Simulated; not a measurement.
# NaCoO2 (R-3m): equation of state

An exercise on one series of results from a longer session: the logs are not shown, and one member is left open.

Program: an electronic-structure code. Level of theory: DFT PBE, scalar-relativistic, plane waves, PAW. These are calculated values, not measurements.

Spin polarisation is switched off on purpose; where the compound carries moments, volume, stiffness and gap are then not the real material's.

## The starting structure

It takes space group R-3m (No. 166, trigonal). The conventional cell has a = 2.927 Å, b = 2.927 Å, c = 15.595 Å, α = 90.00°, β = 90.00°, γ = 120.00°. Na (site symmetry -3m) is surrounded by 6 O at 2.34 Å. Co (site symmetry -3m) has 6 O at 1.95 Å as nearest neighbours. O (site symmetry 3m) has 3 Co at 1.95 Å and 3 Na at 2.34 Å as nearest neighbours.

Coordinates:

```
Na Co O
1.0
     1.46353    0.84497    5.19829
    -1.46353    0.84497    5.19829
     0.00000   -1.68994    5.19829
Na Co O
1 1 2
Direct
  0.00000 0.00000 0.00000
  0.50000 0.50000 0.50000
  0.22933 0.22933 0.22933
  0.77067 0.77067 0.77067
```

An earlier run at PBE left this cell at 9.643 Å³/atom and 0.03 GPa (14×14×14 mesh).

Volume factors to run: 0.980, 1.020, 0.960, 1.040.

Set-up of the first run:

input.yaml reads:

```yaml
crystal:
  lattice:
    - [1.4537092185, 0.8392994086, 5.1634016738]
    - [-1.4537092185, 0.8392994086, 5.1634016738]
    - [0.0, -1.6785988172, 5.1634016738]
  atoms:
    - { symbol: Na, position: [0.0, 0.0, 0.0] }
    - { symbol: Co, position: [0.5, 0.5, 0.5] }
    - { symbol: O, position: [0.2293294933, 0.2293294933, 0.2293294933] }
    - { symbol: O, position: [0.7706705067, 0.7706705067, 0.7706705067] }
basis:
  ecutwfc: 420
  ecutrho_ratio: 4
kpoints:
  mp_grid: { grid: [14, 14, 14] }
hamiltonian:
  xc: pbe
scf:
  occupations: { method: gaussian, width: 0.05 }
output:
  forces: true
  stress: true
  eigenvalues: true
relax:
  f_tol: 0.01
  max_steps: 40
  cell: { stress_tol: 0.1, fix: [volume] }
```

Run with:

```sh
$ dft run input.yaml --threads 1 --pin off --max-ram 2560MiB --backend cpu --events-out ev --progress --plain --runs-dir out
```

Among the steps run: At 0.980 of the relaxed volume; At 1.020 of the relaxed volume; At 0.960 of the relaxed volume; At 1.040 of the relaxed volume.

One table of the session follows, with a row left open; its other results are not shown here.

It belongs to the step «Energy and pressure against volume». 

```
volume (Å³/atom)  energy (meV/atom)  pressure (GPa)  gap (eV)
           9.257               7.16            6.14      0.99
           9.450               1.75            2.92      0.95
           9.643               0.00            0.03      0.91
           9.835                  ?               ?         ?
          10.028               6.02           -4.86      0.84
```

Estimate the missing values for volume (Å³/atom) = 9.835.

Worked estimate for «energy (meV/atom)». A straight line through the neighbours (9.643, 0.00) and (10.028, 6.02) gives 0.00 + (6.02 − 0.00) × (9.835 − 9.643) / (10.028 − 9.643) = 3.00; a parabola fitted to 3 rows on both sides gives 1.42.

**Answer.** energy (meV/atom): 1.55; pressure (GPa): -2.55; gap (eV): 0.88. In «energy (meV/atom)» the line misses by +1.45 and the parabola by -0.13.

Cost: 5 of the runs behind this (inputs of 4 atoms) took 20 to 44 s of wall time each (median 21 s), on one thread of AMD EPYC 9R45 (Zen 5). The hosts were shared, and the program was a development build.
